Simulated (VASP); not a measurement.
Write the native input for VASP 6.6.1 that does the following.

```yaml
Task: G0W0 quasiparticle levels
Functional: LDA
Potentials_or_basis: VASP PAW LDA potentials, release 64 (K_sv_GW, S_GW)
Cutoff: 500 eV
k_mesh: 4 × 4 × 4
Occupations: gaussian, width 0.01 eV
Spin: no spin polarisation
Ladder: free
GW_scheme: G0W0
GW_iterations: 1
Cutoff_of_the_response_function: 120
Frequency_points: 50
Empty_bands: 304
Further_INCAR_settings: ALGO = EVGW0; EDIFF = 1e-08; NBANDS = 316
```

The system is K2S.

```
K S
1.0
     0.00000    3.70694    3.70694
     3.70694    0.00000    3.70694
     3.70694    3.70694    0.00000
K S
2 1
Direct
  0.25000 0.25000 0.25000
  0.75000 0.75000 0.75000
  0.00000 0.00000 0.00000
```

The cell is a database's computed one.

The input as run:

POSCAR

```
K2S
1.0
    0.0000000000      3.7069394613      3.7069394613
    3.7069394613      0.0000000000      3.7069394613
    3.7069394613      3.7069394613      0.0000000000
K S
2 1
Direct
    0.2500000000      0.2500000000      0.2500000000
    0.7500000000      0.7500000000      0.7500000000
    0.0000000000      0.0000000000      0.0000000000
```

INCAR.step1

```
  ALGO = Normal
  EDIFF = 1E-8
  ENCUT = 500
  GGA = CA
  ISMEAR = 0
  KPAR = 4
  LASPH = True
  LCHARG = False
  LREAL = False
  LWAVE = True
  NELM = 60
  PREC = Accurate
  SIGMA = 0.01
```

INCAR.step2

```
  ALGO = Exact
  EDIFF = 1E-8
  ENCUT = 500
  GGA = CA
  ISMEAR = 0
  ISTART = 1
  KPAR = 4
  LASPH = True
  LCHARG = False
  LOPTICS = True
  LREAL = False
  LWAVE = True
  NBANDS = 316
  NELM = 1
  PREC = Accurate
  SIGMA = 0.01
```

INCAR.step3

```
  ALGO = EVGW0
  EDIFF = 1E-8
  ENCUT = 500
  ENCUTGW = 120
  GGA = CA
  ISMEAR = 0
  ISTART = 1
  KPAR = 4
  LASPH = True
  LCHARG = False
  LREAL = False
  LWAVE = False
  NBANDS = 316
  NBANDSGW = 20
  NELMGW = 1
  NOMEGA = 50
  PREC = Accurate
  PRECFOCK = Fast
  SIGMA = 0.01
```

KPOINTS

```
k-points
0
Gamma
  4 4 4
```

Potentials or basis: VASP PAW LDA potentials, release 64 (K_sv_GW, S_GW).

Run with:

```console
$ cat potpaw_LDA.64/K_sv_GW/POTCAR potpaw_LDA.64/S_GW/POTCAR > POTCAR
$ cp INCAR.step1 INCAR
$ mpirun -np 4 vasp_std > vasp.out
$ cp INCAR.step2 INCAR
$ mpirun -np 4 vasp_std > vasp.out
$ cp INCAR.step3 INCAR
$ mpirun -np 4 vasp_std > vasp.out
```

Results of the run:

| Property | Result |
| --- | --- |
| Band gap on the k mesh, mean-field level | 2.11 eV, indirect (least direct gap 2.31 eV) |
| Quasiparticle gap | 3.88 eV |
| Least direct quasiparticle gap | 4.03 eV |

Caveat: bands, screening cutoff and mesh are small and nothing is extrapolated, so the quasiparticle values aren't converged.

It took 5.4 min on 4 MPI ranks on Intel(R) Xeon(R) Platinum 8488C (Sapphire Rapids), with other jobs on the host, peak memory 1.5 GiB a rank.
